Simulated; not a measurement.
## Sr2BIN2: do the settings matter for the field gradients?

Cell: a structure deposited in the COD, atoms as given.

Space group P2_1/m (No. 11); a = 10.2840, b = 4.2240, c = 13.2460 Å, β = 90.87°.

```
site  Wyckoff  site symmetry       x       y       z
 Sr1       2e              m  0.6034  0.2500  0.8271
 Sr3       2e              m  0.0769  0.2500  0.9034
 Sr5       2e              m  0.1934  0.2500  0.3842
 Sr7       2e              m  0.6496  0.2500  0.3695
  B9       2e              m  0.5834  0.2500  0.6036
 B11       2e              m  0.1603  0.2500  0.1466
 I13       2e              m  0.6530  0.2500  0.0959
 I15       2e              m  0.0788  0.2500  0.6419
 N17       2e              m  0.6958  0.2500  0.5550
 N19       2e              m  0.2699  0.2500  0.2053
 N21       2e              m  0.4760  0.2500  0.6615
 N23       2e              m  0.0520  0.2500  0.0916
```

One atom of each set is listed.

Reference run. Computed with an electronic-structure code: DFT, PBE, plane waves and PAW, scalar-relativistic, 420 eV cutoff, Γ-centred 3×7×2 k-points, Fermi–Dirac smearing 0.02 eV.

**Question.** The input is changed as follows: `hamiltonian.xc`: pbe → pbesol. What happens to V_zz (10²¹ V/m²) and η?

**Answer.** 

```
site  V_zz reference  η reference  V_zz changed  η changed
 Sr1           -6.23         0.96         -6.18       0.96
 Sr3           -6.77         0.87         -6.71       0.87
 Sr5            6.93         0.70          6.88       0.70
 Sr7            9.72         0.40          9.63       0.39
  B9           -3.35         0.01         -3.34       0.01
 B11           -3.41         0.01         -3.39       0.01
 I13           -6.35         0.29         -6.37       0.27
 I15           -5.47         0.79         -5.49       0.80
 N17           -1.03         0.34         -1.14       0.31
 N19           -0.33         0.39         -0.45       0.30
 N21           -0.64         0.12         -0.71       0.04
 N23           -1.19         0.28         -1.29       0.27
```

The largest change of V_zz is on N19, from -0.33 to -0.45. In per cent, |V_zz| changes by -1 on Sr, -1 to 0 on B, 0 on I, +9 to +11 on N (all sites that start above 0.5). SCF iterations: 8 and 8.

On the reference run: The largest force is 1.4 eV/Å, so the atoms aren't at the calculated equilibrium and relaxing them would move these values. Without spin–orbit coupling the gradients at and beside I can be off by some per cent, at some sites by more.

Timing: of two timed runs behind this (inputs of 24 atoms), the shorter took 1.7 min of wall time and the longer 1.9 min, on one thread of Arm Neoverse V2. Launch command: `dft run input.yaml --threads 1 --pin off --max-ram 3072MiB --backend cpu --events-out ev --progress --plain --runs-dir out`. The hosts were shared with other jobs. The program was a development build.
